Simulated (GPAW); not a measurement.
Write an ASE script for GPAW 26.7.0 that does the following.

```yaml
Task: single point
Functional: PBE
Potentials_or_basis: GPAW PAW data sets (gpaw-data 1.2.1)
Cutoff: 600 eV
Basis: pw
k_mesh: 11 × 11 × 4
Occupations: fermi-dirac, width 0.05 eV
Spin: collinear spin, ferromagnetic start
Starting_moments: "[0.0, 0.0, 4.0] μB"
Maxiter: 150
```

The system is MnPt2.

```
CELL_PARAMETERS angstrom
2.85840 0.00000 0.00000
-1.42920 2.47545 0.00000
0.00000 0.00000 6.53250
ATOMIC_POSITIONS crystal
Pt 0.66851 0.34989 0.31522
Pt 0.34493 0.66798 0.68071
Mn 0.96916 0.97238 0.99415
```

The cell comes from a database or a generator and needn't be the stable form of this composition.

The cell isn't the ideal one: atoms moved at random, drawn with an rms of 0.05 Å.

The input as run:

run.py

```python
from ase import Atoms
from ase.dft.bandgap import bandgap
from ase.io import write
from ase.units import GPa
from gpaw import GPAW, PW

atoms = Atoms(['Pt', 'Pt', 'Mn'],
              cell=[[2.8584044518, 0.0, 0.0],
                    [-1.4292022259, 2.4754508696, 0.0],
                    [0.0, 0.0, 6.532504]],
              scaled_positions=[[0.668509, 0.349885, 0.315219],
                                [0.344933, 0.667978, 0.680705],
                                [-0.03084, -0.027615, -0.005846]],
              pbc=True)
atoms.set_initial_magnetic_moments([0.0, 0.0, 4.0])

calc = GPAW(mode=PW(600),
            xc='PBE',
            kpts={'size': (11, 11, 4), 'gamma': True},
            occupations={'name': 'fermi-dirac', 'width': 0.05},
            nbands=41,
            convergence={'density': 1e-05, 'energy': 1e-05},
            maxiter=150,
            txt='gpaw.txt')
atoms.calc = calc
energy = atoms.get_potential_energy()
forces = atoms.get_forces()
stress = atoms.get_stress()
calc.write('gs.gpw')
write('result.traj', atoms)
print(f'Energy: {energy:.6f} eV')
print('Forces (eV/A):')
print(forces.round(4))
print('Stress (GPa):', (stress / GPa).round(3))
print('Moments:', calc.get_magnetic_moments().round(3))
print('Fermi level:', round(calc.get_fermi_level(), 4), 'eV')
print(f'Gap: {bandgap(calc)[0]:.4f} eV, direct: {bandgap(calc, direct=True)[0]:.4f} eV')
```

Potentials or basis: GPAW PAW data sets (gpaw-data 1.2.1), pw.

The run is started by

```sh
$ OMP_NUM_THREADS=1 python run.py
```

Results of the run:

The pressure is -0.1 GPa. The largest force is 0.445 eV/Å. The band gap on the k mesh is none (metal or under the smearing width), the net moment is 4.52 μB per cell and the site moments are Pt +0.31, +0.32; Mn +3.66 μB.

Wall time 12 min on 1 thread of AMD EPYC 7B13 (Zen 3), with other jobs on the host, peak memory 0.75 GiB.
